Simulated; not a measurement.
**Bands of LaHg2**

```yaml
crystal:
  lattice:
    - [5.15685, 0.00000, 0.00000]
    - [-2.57842, 4.46596, 0.00000]
    - [0.00000, 0.00000, 3.51006]
  atoms:
    - { symbol: La, position: [0.00000, 0.00000, 0.00000] }
    - { symbol: Hg, position: [0.66667, 0.33333, 0.52059] }
    - { symbol: Hg, position: [0.33333, 0.66667, 0.47941] }
```

Atom numbers follow the list: La1, Hg2, Hg3.

The cell is the one relaxed in the Materials Project (mp-1062935), not relaxed further here; entries there can be hypothetical.

No spin–orbit coupling, which matters for the heavy atoms here.

Computed with an electronic-structure code, DFT, LDA, all-electron LAPW, scalar-relativistic.

The runs use a Γ-centred 8×8×9 k mesh, Fermi–Dirac smearing of 0.05 eV, basis error target 0.5 meV/atom, no spin polarisation.

Points in fractions of the reciprocal vectors of this cell: Γ (0, 0, 0), M (0.5, 0, 0), K (0.333, 0.333, 0), A (0, 0, 0.5), L (0.5, 0, 0.5), H (0.333, 0.333, 0.5). The path joins them by straight lines in the order Γ–M–K–Γ–A–L–H–A–L; legs that retrace an earlier one aren't tabulated. Energies are in eV from the Fermi level.

Problem. Is there a gap?

Solution. none: with an odd electron count and no spin polarisation the bands can't all be full, a metal in this set-up (spin order or a larger cell could open a gap).

Problem. List the levels between -20 and 3 eV at the symmetry points.

Solution. 
Γ: -16.83 (×2), -16.18, -8.19, -7.66, -7.39 (×2), -7.20 (×2), -7.18, -6.99 (×2), -6.67 (×2), -1.18 (×2), -1.11, -0.38, 1.28 (×2), 1.56, 1.62, 1.64 (×2), 1.97
M: -16.92, -16.84, -16.18, -7.99, -7.76, -7.66, -7.37, -7.26, -7.08, -7.03, -6.77, -6.58, -6.57, -5.29, -5.26, -0.63, -0.19, 1.29, 1.34, 1.36, 1.48, 1.56, 1.63, 1.76, 1.77, 1.83, 2.94
K: -16.89 (×2), -16.18, -8.03, -7.71 (×2), -7.36 (×2), -7.22, -6.94 (×2), -6.55, -6.22, -4.93 (×2), -2.47, 0.18, 1.24 (×2), 1.51, 1.58 (×2), 1.62, 1.76, 1.98 (×2)
A: -17.47, -16.65 (×2), -7.70, -7.69 (×2), -7.34 (×2), -7.24 (×2), -6.79 (×2), -6.26, -4.63, -2.73, 0.51 (×2), 0.83 (×2), 1.14, 1.34, 1.37, 1.59, 1.74 (×2), 2.39 (×2)
L: -17.44, -16.70, -16.67, -7.84, -7.76, -7.71, -7.55, -7.50, -7.06, -6.84, -6.50, -6.43, -6.29, -4.49, -2.71, -1.51, -0.76, -0.29, 1.31, 1.43, 1.52, 1.60, 1.61, 1.73, 1.88, 2.93
H: -17.44, -16.69 (×2), -7.88, -7.76, -7.64 (×2), -7.20 (×2), -6.76, -6.53 (×2), -6.20, -4.14 (×2), -0.54 (×2), 0.51, 1.33 (×2), 1.49, 1.51, 1.59, 1.76 (×2)

Cost: the run behind this (3 atoms in its input) took 66 s of wall time on one thread (processor not recorded). The command was `dft run input.yaml --threads 1 --pin off --max-ram 4096MiB --backend cpu --events-out ev --progress --plain --runs-dir out`. The program was a development build.
